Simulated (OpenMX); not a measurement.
# Fe (Im-3m) in OpenMX: a series of runs

One crystal, Fe, is run at these levels: PBE; tasks: single point.

All numbers are computed with OpenMX 3.8.5; they aren't measurements. Logs are shortened: lines on timing, memory, paths and dates and some standing lists are left out, and cuts for length are marked.

**1. Starting point**

It takes space group Im-3m (No. 229, cubic). Conventional cell: a = 2.847 Å, b = 2.847 Å, c = 2.847 Å, α = 90.00°, β = 90.00°, γ = 90.00°. Fe (site symmetry m-3m) is surrounded by 8 Fe at 2.47 Å.

**2. Single point, PBE, collinear spin, ferromagnetic start**

The input, Fe.dat:

```
System.CurrrentDirectory             ./
System.Name                          Fe
DATA.PATH                            ./DFT_DATA13
level.of.stdout                      1
level.of.fileout                     1
Species.Number                       1
<Definition.of.Atomic.Species
  Fe  Fe6.0H-s3p2d2          Fe_PBE13H
Definition.of.Atomic.Species>

Atoms.Number                         1
Atoms.SpeciesAndCoordinates.Unit     FRAC
<Atoms.SpeciesAndCoordinates
    1  Fe    0.0000000000    0.0000000000    0.0000000000   9.500  6.500
Atoms.SpeciesAndCoordinates>

Atoms.UnitVectors.Unit               Ang
<Atoms.UnitVectors
    -1.4234976093    1.4234976093    1.4234976093
     1.4234976093   -1.4234976093    1.4234976093
     1.4234976093    1.4234976093   -1.4234976093
Atoms.UnitVectors>

scf.XcType                           GGA-PBE
scf.SpinPolarization                 on
scf.ElectronicTemperature            580.226
scf.energycutoff                     500.0
scf.maxIter                          160
scf.EigenvalueSolver                 band
scf.Kgrid                            9 9 9
scf.Mixing.Type                      rmm-diisk
scf.Init.Mixing.Weight               0.01
scf.Min.Mixing.Weight                0.001
scf.Max.Mixing.Weight                0.2
scf.Mixing.History                   40
scf.Mixing.StartPulay                15
scf.criterion                        1.0e-8
scf.stress.tensor                    on
MD.Type                              nomd
```

Potentials or basis: OpenMX 2013 PBE set, Fe6.0H-s3p2d2, grid cutoff 500 Ry.

Command:

```console
> openmx Fe.dat -nt 1 > Fe.std
```

Fe.out:

```text
Required cutoff energy (Ryd) for 3D-grids = 500.0000
      Used cutoff energy (Ryd) for 3D-grids = 497.1485, 497.1485, 497.1485
  Num. of grids of a-, b-, and c-axes = 27, 27, 27

  Num.Grid1.    27
  Num.Grid2.    27
  Num.Grid3.    27

  Cell_Volume =     77.862209753003 (Bohr^3)
  GridVol     =      0.003955810077 (Bohr^3)
  Cell vectors (bohr) of the grid cell (gtv)
    gtv_a = -0.099630386184,  0.099630386184,  0.099630386184
    gtv_b =  0.099630386184, -0.099630386184,  0.099630386184
    gtv_c =  0.099630386184,  0.099630386184, -0.099630386184
    |gtv_a| =  0.172564890849
    |gtv_b| =  0.172564890849
    |gtv_c| =  0.172564890849

***********************************************************

***********************************************************
                  SCF history at MD= 1
***********************************************************

   SCF=   1  NormRD=  1.000000000000  Uele= -21.202429976007
   SCF=   2  NormRD=  2.635653471234  Uele= -21.223726071529
   SCF=   3  NormRD=  2.629114872742  Uele= -21.226224882861
   SCF=   4  NormRD=  1.638871666040  Uele= -21.623743401172
   SCF=   5  NormRD=  1.213895630137  Uele= -21.784409100446
   SCF=   6  NormRD=  0.983446887966  Uele= -21.847436593816
   SCF=   7  NormRD=  0.821602563088  Uele= -21.875676263192
   SCF=   8  NormRD=  0.697499045648  Uele= -21.890711525813
   SCF=   9  NormRD=  0.599576943305  Uele= -21.900241462254
   SCF=  10  NormRD=  0.521355641369  Uele= -21.907173704288
   SCF=  11  NormRD=  0.458421077477  Uele= -21.912641751507
   SCF=  12  NormRD=  0.407466509981  Uele= -21.917121409283
   SCF=  13  NormRD=  0.365898169486  Uele= -21.920849201783
   SCF=  14  NormRD=  0.331657186032  Uele= -21.923975224945
   SCF=  15  NormRD=  0.206283884182  Uele= -21.926615101512
   SCF=  16  NormRD=  0.117694625801  Uele= -21.938734691037
   SCF=  17  NormRD=  0.087995059515  Uele= -21.941409041280
   SCF=  18  NormRD=  0.058834615446  Uele= -21.956500809634
   SCF=  19  NormRD=  0.024399942065  Uele= -21.955236308696
   SCF=  20  NormRD=  0.020666862392  Uele= -21.950586594106
   SCF=  21  NormRD=  0.002798199011  Uele= -21.953856137512
   SCF=  22  NormRD=  0.001047740864  Uele= -21.953825783522
   SCF=  23  NormRD=  0.000693526389  Uele= -21.953785404456
   SCF=  24  NormRD=  0.000225529793  Uele= -21.953645409875
   SCF=  25  NormRD=  0.000082464852  Uele= -21.953655715217
   SCF=  26  NormRD=  0.000028215923  Uele= -21.953657922031
   SCF=  27  NormRD=  0.000015678185  Uele= -21.953658027941
   SCF=  28  NormRD=  0.000000173268  Uele= -21.953658859433
   SCF=  29  NormRD=  0.000001622004  Uele= -21.953658920479
   SCF=  30  NormRD=  0.000000254095  Uele= -21.953658848947
   SCF=  31  NormRD=  0.000000016628  Uele= -21.953658840202

***********************************************************
        Total energy (Hartree) at MD = 1
***********************************************************

  Uele.        -21.953658840202

  Ukin.         67.863647351748
  UH0.       -1458.367006474911
  UH1.           0.005941606574
  Una.         -53.334101281382
  Unl.         -18.103794779066
  Uxc0.         -8.268212819962
  Uxc1.         -6.300828379977
  Ucore.      1351.988248844142
  Uhub.          0.000000000000
  Ucs.           0.000000000000
  Uzs.           0.000000000000
  Uzo.           0.000000000000
  Uef.           0.000000000000
  UvdW           0.000000000000
  Utot.       -124.516105932836

  Note:
[... 19 lines left out ...]
  (see also PRB 72, 045121(2005) for the energy contributions)

  Chemical potential (Hartree)      -0.208543679083

***********************************************************
           Eigenvalues (Hartree) of SCF KS-eq.
***********************************************************

   Chemical Potential (Hatree) =  -0.20854367908281
   Number of States            =  16.00000000000001
   Eigenvalues
              Up-spin           Down-spin

   kloop=0
   k1=  -0.44444 k2=  -0.44445 k3=  -0.44444

    1   -3.43746583609546  -3.33863516243404
    2   -2.19632980450339  -2.10051534922381
    3   -2.19632975244975  -2.10051528261664
    4   -2.19415962061789  -2.09793443392438
    5   -0.37120980540864  -0.30283974587657
    6   -0.37120977259723  -0.30283972289109
    7   -0.23894887240943  -0.16802808900958
    8   -0.20898610225095  -0.12989733563650
    9   -0.20898561257167  -0.12989680223592
   10    0.11686452552588   0.14355872070444
   11    0.11686699114169   0.14356109322837
   12    0.15280903684016   0.17769708832087
   13    0.58491679347375   0.60449065428222
   14    0.58491901778553   0.60449274409837
   15    0.74749785803040   0.79650422740100
   16    2.09686914828013   2.10357992228475
   [... 3 higher levels ...]

   kloop=1
   k1=  -0.44444 k2=  -0.44445 k3=  -0.33333

    1   -3.43810229922339  -3.33931825527824
    2   -2.19807062436187  -2.10240708568894
    3   -2.19549905373429  -2.09954021744031
    4   -2.19187025890359  -2.09532054062373
    5   -0.35612335896136  -0.28982667542318
    6   -0.34771754063914  -0.28243648880457
    7   -0.28150921627990  -0.21671562828952
    8   -0.23487043919981  -0.15832418561139
    9   -0.20622163576673  -0.12575901025605
   10    0.02003201465505   0.05858610076223
   11    0.09243668465055   0.13148452619792
   12    0.20983233957824   0.23955214541211
   13    0.64610195727858   0.66612268713985
   14    0.81127295718409   0.82005128321037
   15    1.00435497000106   1.04781051305143
   16    1.47225310388610   1.47422875906483
   [... 3 higher levels ...]

   [... 362 further k-points ...]

   kloop=364
   k1=   0.00000 k2=  -0.00000 k3=   0.00000

    1   -3.44235854769185  -3.34394643383614
    2   -2.18631566176403  -2.08935628938349
    3   -2.18630295208695  -2.08935625868407
    4   -2.18630292263377  -2.08921810209541
    5   -0.51385668535080  -0.50627464250675
    6   -0.28993149126863  -0.22046306323600
    7   -0.28993136566747  -0.21913323244009
    8   -0.28992406839962  -0.21913314088847
    9   -0.24666794828258  -0.14503265243532
   10   -0.24666793806420  -0.14503261409681
   11    1.11198827901138   1.13941514751872
   12    1.11226164379912   1.14057245896572
   13    1.11226173166754   1.14057251064624
   14    1.24335537148356   1.29888097355969
   15    1.24401032007674   1.29911014784264
   16    1.24401036130716   1.29911019560506
   [... 3 higher levels ...]

***********************************************************
                   Mulliken populations
***********************************************************

  Total spin moment (muB)   2.159967436

                    Up spin      Down spin     Sum           Diff
      1   Fe      9.079983718  6.920016282  16.000000000   2.159967436

 Sum of MulP: up   =     9.07998 down          =     6.92002
              total=    16.00000 ideal(neutral)=    16.00000

  Decomposed Mulliken populations

    1   Fe          Up spin      Down spin     Sum           Diff
            multiple
  s           0    0.998542721  0.999549025   1.998091747  -0.001006304
   sum over m      0.998542721  0.999549025   1.998091747  -0.001006304
  s           1    0.326709377  0.332551732   0.659261108  -0.005842355
   sum over m      0.326709377  0.332551732   0.659261108  -0.005842355
  s           2    0.001411919  0.005725480   0.007137399  -0.004313562
   sum over m      0.001411919  0.005725480   0.007137399  -0.004313562
   sum over m+mul  1.326664017  1.337826237   2.664490254  -0.011162221
  px          0    0.997051153  0.999490636   1.996541790  -0.002439483
  py          0    0.997051153  0.999490636   1.996541789  -0.002439483
  pz          0    0.997051153  0.999490636   1.996541789  -0.002439484
   sum over m      2.991153459  2.998471909   5.989625368  -0.007318450
  px          1    0.093416118  0.136274531   0.229690649  -0.042858414
  py          1    0.093416108  0.136274461   0.229690569  -0.042858353
  pz          1    0.093415910  0.136274566   0.229690476  -0.042858656
   sum over m      0.280248136  0.408823558   0.689071694  -0.128575423
   sum over m+mul  3.271401595  3.407295468   6.678697062  -0.135893873
  d3z^2-r^2   0    0.954596812  0.302788698   1.257385511   0.651808114
  dx^2-y^2    0    0.954596923  0.302788652   1.257385575   0.651808271
  dxy         0    0.860741440  0.511918340   1.372659781   0.348823100
  dxz         0    0.860740890  0.511918771   1.372659660   0.348822119
  dyz         0    0.860741532  0.511918329   1.372659861   0.348823203
   sum over m      4.491417597  2.141332790   6.632750388   2.350084807
  d3z^2-r^2   1   -0.002337932  0.007240166   0.004902234  -0.009578099
  dx^2-y^2    1   -0.002337937  0.007240162   0.004902225  -0.009578099
  dxy         1   -0.001607877  0.006360486   0.004752609  -0.007968363
  dxz         1   -0.001607866  0.006360487   0.004752621  -0.007968353
  dyz         1   -0.001607878  0.006360486   0.004752607  -0.007968364
   sum over m     -0.009499490  0.033561787   0.024062297  -0.043061277
   sum over m+mul  4.481918107  2.174894577   6.656812684   2.307023530

***********************************************************
       xyz-coordinates (Ang) and forces (Hartree/Bohr)
***********************************************************

<coordinates.forces
  1
    1    Fe     0.00000   0.00000   0.00000  -0.000000000001  0.000000000000  0.000000000000
coordinates.forces>

***********************************************************
       Fractional coordinates of the final structure
***********************************************************

     1     Fe     0.00000000000000   0.00000000000000   0.00000000000000
```

Wall time 85 s (1 thread of Intel Xeon 6975P-C (Granite Rapids), shared host); peak memory 0.42 GiB.

Results:

```
Free energy            : -3388.2659 eV
Pressure               : -2.3 GPa
Band gap on the k mesh : none (metal or under the smearing width)
Net moment             : 2.16 μB per cell
Site moments           : Fe +2.16 μB
```

Levels at points of the mesh, in eV from the Fermi level:
Spin up:
```csv
k point,band 5,band 6,band 7,band 8,band 9,band 10,band 11,band 12,band 13
"(0.00, 0.00, 0.00)",-8.31,-2.21,-2.21,-2.21,-1.04,-1.04,35.93,35.94,35.94
```
Spin down:
| k point | band 4 | band 5 | band 6 | band 7 | band 8 | band 9 | band 10 | band 11 |
| --- | --- | --- | --- | --- | --- | --- | --- | --- |
| (0.00, 0.00, 0.00) | -51.18 | -8.10 | -0.32 | -0.29 | -0.29 | 1.73 | 1.73 | 36.68 |

Caveat: the basis of atomic orbitals isn't converged, which shifts pressures, moduli and gaps.

**3. Single point, PBE, collinear spin, ferromagnetic start**

This run uses another cell than the first one, of 12.02 Å³/atom, 1.042 times its volume.

Fe.dat, as its differences from that of step 2:

```diff
@@ -18,5 +18,5 @@
 <Atoms.UnitVectors
-    -1.4234976093    1.4234976093    1.4234976093
-     1.4234976093   -1.4234976093    1.4234976093
-     1.4234976093    1.4234976093   -1.4234976093
+    -1.4430000000    1.4430000000    1.4430000000
+     1.4430000000   -1.4430000000    1.4430000000
+     1.4430000000    1.4430000000   -1.4430000000
 Atoms.UnitVectors>
```

Potentials or basis: OpenMX 2013 PBE set, Fe6.0H-s3p2d2, grid cutoff 500 Ry.

Command:

```console
> openmx Fe.dat -nt 1 > Fe.std
```

Fe.out:

```text
Required cutoff energy (Ryd) for 3D-grids = 500.0000
      Used cutoff energy (Ryd) for 3D-grids = 483.8012, 483.8012, 483.8012
  Num. of grids of a-, b-, and c-axes = 27, 27, 27

  Num.Grid1.    27
  Num.Grid2.    27
  Num.Grid3.    27

  Cell_Volume =     81.106468493318 (Bohr^3)
  GridVol     =      0.004120635497 (Bohr^3)
  Cell vectors (bohr) of the grid cell (gtv)
    gtv_a = -0.100995355612,  0.100995355612,  0.100995355612
    gtv_b =  0.100995355612, -0.100995355612,  0.100995355612
    gtv_c =  0.100995355612,  0.100995355612, -0.100995355612
    |gtv_a| =  0.174929087248
    |gtv_b| =  0.174929087248
    |gtv_c| =  0.174929087248

***********************************************************

***********************************************************
                  SCF history at MD= 1
***********************************************************

   SCF=   1  NormRD=  1.000000000000  Uele= -21.142042648984
   SCF=   2  NormRD=  2.460418507110  Uele= -21.163543847157
   SCF=   3  NormRD=  2.453160205651  Uele= -21.166381256440
   SCF=   4  NormRD=  1.484706123547  Uele= -21.566918082492
   SCF=   5  NormRD=  1.098124412476  Uele= -21.721584239732
   SCF=   6  NormRD=  0.878783317100  Uele= -21.780674714628
   SCF=   7  NormRD=  0.717712022344  Uele= -21.806605942298
[... 155 lines left out ...]
  Decomposed Mulliken populations

    1   Fe          Up spin      Down spin     Sum           Diff
            multiple
  s           0    0.998839444  0.999731825   1.998571269  -0.000892380
   sum over m      0.998839444  0.999731825   1.998571269  -0.000892380
  s           1    0.328975469  0.337915035   0.666890504  -0.008939566
   sum over m      0.328975469  0.337915035   0.666890504  -0.008939566
  s           2    0.000229631  0.004270530   0.004500161  -0.004040899
   sum over m      0.000229631  0.004270530   0.004500161  -0.004040899
   sum over m+mul  1.328044545  1.341917390   2.669961935  -0.013872845
  px          0    0.997364443  0.999694699   1.997059142  -0.002330257
  py          0    0.997364442  0.999694700   1.997059142  -0.002330258
  pz          0    0.997364442  0.999694700   1.997059142  -0.002330258
   sum over m      2.992093326  2.999084099   5.991177426  -0.006990773
  px          1    0.093005405  0.138278712   0.231284117  -0.045273307
  py          1    0.093005259  0.138278710   0.231283969  -0.045273450
  pz          1    0.093005121  0.138278748   0.231283869  -0.045273627
   sum over m      0.279015785  0.414836170   0.693851955  -0.135820385
   sum over m+mul  3.271109112  3.413920269   6.685029381  -0.142811157
  d3z^2-r^2   0    0.957959244  0.299573669   1.257532914   0.658385575
  dx^2-y^2    0    0.957959133  0.299573721   1.257532854   0.658385411
  dxy         0    0.901313575  0.468666094   1.369979669   0.432647481
  dxz         0    0.901313602  0.468666103   1.369979705   0.432647500
  dyz         0    0.901313515  0.468666092   1.369979607   0.432647424
   sum over m      4.619859070  2.005145679   6.625004749   2.614713390
  d3z^2-r^2   1   -0.001936741  0.006745934   0.004809193  -0.008682674
  dx^2-y^2    1   -0.001936736  0.006745937   0.004809201  -0.008682673
  dxy         1   -0.002745392  0.006207240   0.003461848  -0.008952632
  dxz         1   -0.002745392  0.006207240   0.003461847  -0.008952632
  dyz         1   -0.002745390  0.006207237   0.003461847  -0.008952627
   sum over m     -0.012109651  0.032113587   0.020003936  -0.044223239
   sum over m+mul  4.607749418  2.037259267   6.645008685   2.570490152

***********************************************************
       xyz-coordinates (Ang) and forces (Hartree/Bohr)
***********************************************************

<coordinates.forces
  1
    1    Fe     0.00000   0.00000   0.00000  -0.000000000000 -0.000000000000  0.000000000000
coordinates.forces>

***********************************************************
       Fractional coordinates of the final structure
***********************************************************

     1     Fe     0.00000000000000   0.00000000000000   0.00000000000000
```

Fe.std:

```text
*******************************************************
 Welcome to OpenMX   Ver. 3.8.5
 Copyright (C), 2002-2014, T. Ozaki
 OpenMX comes with ABSOLUTELY NO WARRANTY.
 This is free software, and you are welcome to
 redistribute it under the constitution of the GNU-GPL.
*******************************************************
[... 203 lines left out ...]
  Uzs   =       0.000000000000
  Uzo   =       0.000000000000
  Uef   =       0.000000000000
  UvdW  =       0.000000000000
  Utot  =    -124.515626698041

*******************************************************
             MD or geometry opt. at MD = 1
*******************************************************

outputting data on grids to files...

The calculation was normally finished.
```

It took 80 s on 1 thread of Intel Xeon 6975P-C (Granite Rapids), shared host; peak memory 0.41 GiB.

Results:

- Free energy: -3388.2534 eV
- Pressure: -5.8 GPa
- Band gap on the k mesh: none (metal or under the smearing width)
- Net moment: 2.41 μB per cell
- Site moments: Fe +2.41 μB

Caveat: the basis of atomic orbitals isn't converged, which shifts pressures, moduli and gaps.
